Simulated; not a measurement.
Runs of the program on Li3ClO. The structure is cubic, space group Pm-3m (No. 221). The conventional cell has a = 3.908 Å, b = 3.908 Å, c = 3.908 Å, α = 90.00°, β = 90.00°, γ = 90.00°. Cl (site symmetry m-3m) is surrounded by 12 Li at 2.76 Å. Around O (site symmetry m-3m) lie 6 Li at 1.95 Å. Around Li (site symmetry 4/mmm) lie 2 O at 1.95 Å. The cell comes from a database or a generator and needn't be the stable form of this composition.

```csv
task,level,cutoff (eV),basis error allowed,gap on the mesh (eV),pressure (GPa)
band structure,PBEsol,265,0.002 eV/atom,4.63,-2.7
single point,PBEsol,291,0.001 eV/atom,4.63,-2.7
band structure,LDA,264,0.002 eV/atom,4.60,(a)
band structure,r2SCAN,265,0.002 eV/atom,5.52,-2.4
```

Alike in all rows: potentials or basis all-electron LAPW, scalar-relativistic; no spin polarisation; cell as given; k mesh 7 × 7 × 7; smearing fermi-dirac 0.05 eV.

Question: Estimate the missing entries.

Answer: (a) -5.4.

Caveats: an odd mesh through Γ misses points on the zone boundary, where band edges often lie (some runs).

Time and hardware: 4 timed runs behind this (inputs of 5 atoms) took 2.1 to 2.8 s of wall time each, on 4 threads of Intel Xeon 6975P-C (Granite Rapids) or Intel Xeon Platinum 8488C (Sapphire Rapids). The hosts were shared, so the times are rough. The program was a development build.
